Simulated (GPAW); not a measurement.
**TaTi3: band structure with LDA**

TaTi3:

```
Ta Ti
1.0
     0.00000    3.26653    3.26653
     3.26653    0.00000    3.26653
     3.26653    3.26653    0.00000
Ta Ti
1 3
Direct
  0.00000 0.00000 0.00000
  0.50000 0.50000 0.50000
  0.75000 0.75000 0.75000
  0.25000 0.25000 0.25000
```

The cell comes from a database or a generator and needn't be the stable form of this composition.

```json
{"Program": "GPAW 26.7.0", "Task": "band structure", "Functional": "LDA", "Potentials or basis": "the program's PAW data sets (release 1.2.1) made for this functional", "Cutoff": "600 eV", "Basis": "pw", "k mesh": "7 × 7 × 7", "Occupations": "fermi-dirac, width 0.05 eV", "Spin": "no spin polarisation", "Maxiter": "150", "Band path": "GXWKGLUWLK,UX", "Band points": "80"}
```

```
Pressure                : -9.9 GPa
Band gap along the path : none (metal or under the smearing width)
```

Levels at the corners of the path, in eV from the Fermi level:
| point | band 21 | band 22 | band 23 | band 24 | band 25 | band 26 | band 27 | band 28 | band 29 | band 30 |
| --- | --- | --- | --- | --- | --- | --- | --- | --- | --- | --- |
| Γ | -1.06 | -1.06 | -0.48 | -0.48 | -0.48 | 0.91 | 0.91 | 0.91 | 2.76 | 2.76 |
| X | -0.70 | -0.70 | -0.39 | 0.00 | 1.21 | 1.21 | 1.22 | 1.22 | 1.45 | 1.45 |
| W | -0.44 | -0.20 | -0.02 | -0.02 | 0.04 | 0.05 | 0.05 | 0.12 | 2.15 | 2.26 |
| K | -0.62 | -0.61 | -0.31 | -0.19 | 0.24 | 0.48 | 0.52 | 0.58 | 1.82 | 1.84 |
| Γ | -1.06 | -1.06 | -0.48 | -0.48 | -0.48 | 0.91 | 0.91 | 0.91 | 2.76 | 2.76 |
| L | -0.83 | -0.83 | -0.76 | -0.51 | -0.51 | -0.32 | -0.15 | -0.15 | 2.71 | 2.71 |
| U | -0.62 | -0.61 | -0.31 | -0.19 | 0.24 | 0.48 | 0.52 | 0.58 | 1.82 | 1.84 |
| W | -0.44 | -0.20 | -0.02 | -0.02 | 0.04 | 0.05 | 0.05 | 0.12 | 2.15 | 2.26 |
| L | -0.83 | -0.83 | -0.76 | -0.51 | -0.51 | -0.32 | -0.15 | -0.15 | 2.71 | 2.71 |
| K | -0.62 | -0.61 | -0.31 | -0.19 | 0.24 | 0.48 | 0.52 | 0.58 | 1.82 | 1.84 |
| U | -0.62 | -0.61 | -0.31 | -0.19 | 0.24 | 0.48 | 0.52 | 0.58 | 1.82 | 1.84 |
| X | -0.70 | -0.70 | -0.39 | 0.00 | 1.21 | 1.21 | 1.22 | 1.22 | 1.45 | 1.45 |

Wall time 3.3 min on 1 thread of Arm Neoverse V1, on a shared host, peak memory 0.49 GiB.

Caveat: spin-orbit coupling is left out, which moves the levels of the heavy elements.
